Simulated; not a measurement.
**ScH2: frozen-core PAW against all-electron methods**

```
Sc H
1.0
     0.00000    2.38409    2.38409
     2.38409    0.00000    2.38409
     2.38409    2.38409    0.00000
Sc H
1 2
Cartesian
  0.0000 0.0000 0.0000
  1.1920 1.1920 1.1920
  3.5761 3.5761 3.5761
```

Atoms are numbered in the order listed.

Conventional cell: a = 4.768 Å, b = 4.768 Å, c = 4.768 Å, α = 90.00°, β = 90.00°, γ = 90.00°. Sc (atom 1) is surrounded by 8 H at 2.06 Å. H (atom 2) is surrounded by 4 Sc at 2.06 Å.

Structure from Materials Project entry mp-24237 (possibly hypothetical), not relaxed further.

Spin polarisation is left out, and whether a magnetic state lies lower isn't shown here.

All numbers are computed: DFT, r2SCAN, PAW with the program's default frozen-core files, scalar-relativistic; DFT, r2SCAN, all-electron LAPW, scalar-relativistic.

For PAW: a Γ-centred 12×12×12 k mesh, Fermi–Dirac smearing of 0.08 eV, cutoff 500 eV, no spin polarisation; the PAW files were made with PBE, and the program remakes their frozen cores for this functional. LAPW targets a basis error of 1 meV/atom. The runs share mesh, smearing and spin set-up. Plane-wave (PAW) pressures include the program's estimate of the Pulay term.

Stress and pressure are positive in compression.

Levels count from the Fermi level.

PAW results:

```
                      quantity     PAW
                pressure (GPa)   -0.31
highest filled level at U (eV)  -1.221
  lowest empty level at U (eV)   2.694
highest filled level at W (eV)  -1.056
  lowest empty level at W (eV)   2.067
highest filled level at Γ (eV)  -0.277
  lowest empty level at Γ (eV)   1.026
```

Q: What does LAPW (all electrons) give for the same quantities?

A: 
```tsv
quantity	LAPW
pressure (GPa)	-0.33
highest filled level at U (eV)	-1.221
lowest empty level at U (eV)	2.694
highest filled level at W (eV)	-1.056
lowest empty level at W (eV)	2.066
highest filled level at Γ (eV)	-0.281
lowest empty level at Γ (eV)	1.026
```

Timing: of two timed runs behind this (inputs of 3 atoms), the shorter took 13 s of wall time and the longer 23 s, on one thread (processor not recorded). Launch command: `dft run input.yaml --threads 1 --pin off --max-ram 4096MiB --backend cpu --events-out ev --progress --plain --runs-dir out`. The program was a development build.
